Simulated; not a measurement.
# Structures of BP: which is lowest?

Plane-wave DFT with scalar-relativistic PAW potentials, cutoff 420 eV, Γ-centred meshes chosen by cell and gap, Gaussian smearing with energies taken to zero width. Every cell was relaxed (cell and atoms) in a run of its own, within the symmetry of its start. Functional: PBEsol.

Relaxed structures (starts from databases or built by putting these elements on another compound's sites):
A. P6_3mc, 4 atoms in the computed cell, a = 3.179 Å, c = 5.274 Å; sites (symmetry × multiplicity) B 3m. × 2, P 3m. × 2; start: database
B. F-43m, 2 atoms in the computed cell, a = 4.520 Å; sites (symmetry × multiplicity) B -43m × 4, P -43m × 4; start: database

Problem. Rank them by energy. Could pressure change the order?

Solution.
| structure | group | E − E(lowest) (meV/atom) | V (Å³/atom) | gap on mesh (eV) |
| --- | --- | --- | --- | --- |
| B | F-43m | 0.0 | 11.54 | 1.12 |
| A | P6_3mc | 9.3 | 11.54 | 0.83 |

B is lowest, 9 meV/atom under A. The two lowest differ in volume by under 3 %, too little for a first-order estimate of what pressure does to that pair (other pairs aren't weighed here); with rigid cells even 3 % in favour of the higher one would need about 4 GPa. Other structures may lie lower than all of these, and vibrations aren't counted.

Cost: of two timed runs behind this (PBEsol cell relaxation; inputs of 2 to 4 atoms), the shorter took 4.7 s of wall time and the longer 7.3 s, on 1 to 4 threads of Arm Neoverse V2. Launch command of the longer: `dft run input.yaml --threads 4 --pin off --max-ram 9216MiB --backend cpu --events-out ev --progress --plain --runs-dir out`. The hosts were shared, so the times are rough. The program was a development build.
